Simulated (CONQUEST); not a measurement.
Runs of CONQUEST 1.3 on TlBr. The structure is cubic, space group Fm-3m (No. 225). Conventional cell: a = 6.684 Å, b = 6.684 Å, c = 6.684 Å, α = 90.00°, β = 90.00°, γ = 90.00°. Around Tl (site symmetry m-3m) lie 6 Br at 3.34 Å. Around Br (site symmetry m-3m) lie 6 Tl at 3.34 Å. The cell comes from a database or a generator and needn't be the stable form of this composition.

```csv
task,level,potentials or basis,cell,k mesh,smearing,other keys,gap on the mesh (eV),pressure (GPa),largest force (eV/Å)
single point,PBE,"PseudoDojo NC PBE, SZ, grid cutoff 200 Ha","atoms moved at random, drawn with an rms of 0.15 Å",6 × 6 × 4,fermi-dirac 0.1 eV,General.NeutralAtomProjector = T,2.29,1.8,0.33
single point,PBE,"PseudoDojo NC PBE, DZP, grid cutoff 120 Ha","atoms moved at random, drawn with an rms of 0.05 Å",6 × 6 × 4,fermi-dirac 0.05 eV,-,2.28,0.7,0.05
single point,PBEint,"PseudoDojo NC PBEsol, DZP, multi-site functions of range 5 bohr, grid cutoff 80 Ha",as given,4 × 4 × 3,fermi-dirac 0.2 eV,AtomMove.CalcStress = F,(a),-,-
density of states,revPBE,"PseudoDojo NC PBE, DZ, grid cutoff 100 Ha",as given,5 × 5 × 4,fermi-dirac 0.027 eV,SC.WaveDependentMetric = T,2.78,-,-
single point,PBE,"PseudoDojo NC PBE, DZP, grid cutoff 120 Ha",as given,6 × 6 × 4,fermi-dirac 0.05 eV,-,2.28,0.7,-
```

Alike in all rows: no spin polarisation.

Task: Estimate the missing entries.

Result: (a) 3.39.

Caveats: spin-orbit coupling is left out, which as a rule narrows the gap of such compounds by several tenths of an eV; the basis of atomic orbitals isn't converged, which shifts pressures, moduli and gaps; the atomic basis is small (some runs); the box holds several primitive cells, so bands are folded and the points are those of the box's own zone (some runs); the potentials were made for another functional, which shifts forces and pressure (some runs); an odd mesh through Γ misses points on the zone boundary, where band edges often lie (some runs); multi-site functions contract the basis, which raises the energy a little and makes forces and stress less exact (some runs).

A k mesh can miss the band edges, and the runs leave out spin-orbit coupling on Br, Tl.

Cost: 5 timed runs behind this took 11 to 41 s of wall time each (median 30 s), on one thread of Intel Xeon Platinum 8488C (Sapphire Rapids). Among them: PBEint single point, 18 s; PBE single point (3 runs), 30 to 41 s each. Launch command of the longest: `Conquest`. This isn't a like-for-like benchmark. The hosts were shared with other jobs, which can slow a run.
